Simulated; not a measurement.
The system is LaP.

```xyz
2
Lattice="0.0000 3.0125 3.0125 3.0125 0.0000 3.0125 3.0125 3.0125 0.0000" Properties=species:S:1:pos:R:3 pbc="T T T"
La    0.0000    0.0000    0.0000
P     3.0125    3.0125    3.0125
```

Base run:

* Program: an electronic-structure code
* Functional: LDA
* Potentials or basis: built-in PAW
* Cutoff: 420 eV (not typed: the program's choice for these potentials)
* k mesh: 8 × 8 × 8
* Occupations: fermi-dirac, width 0.05 eV
* Spin: no spin polarisation

Its results: band gap on the k mesh none (metal or under the smearing width); pressure -3.2 GPa.

After a change of settings the same cell gave: band gap on the k mesh none (metal or under the smearing width); pressure 2.3 GPa. Which change was it?
A. functional from LDA to PBEsol
B. functional from LDA to BLYP
C. functional from LDA to revPBE

C.

revPBE binds less tightly than LDA, so the same cell stands under more pressure.

Caveats: spin-orbit coupling is left out, which moves the levels of the heavy elements; the PAW data sets come from PBE, with cores solved anew for the run's functional, which leaves a small shift of forces and pressure.

Runs at the PBE level aren't shown here.

Cost: 5 timed runs behind this (inputs of 2 atoms) needed 1.5 to 2 s of wall time each (median 1.5 s), on 2 threads of Arm Neoverse V2. Of these: revPBE band structure, 1.5 s; PBEsol band structure, 2 s. The times give a sense of scale, and aren't a controlled comparison. The hosts were shared with other jobs. The program was a development build.
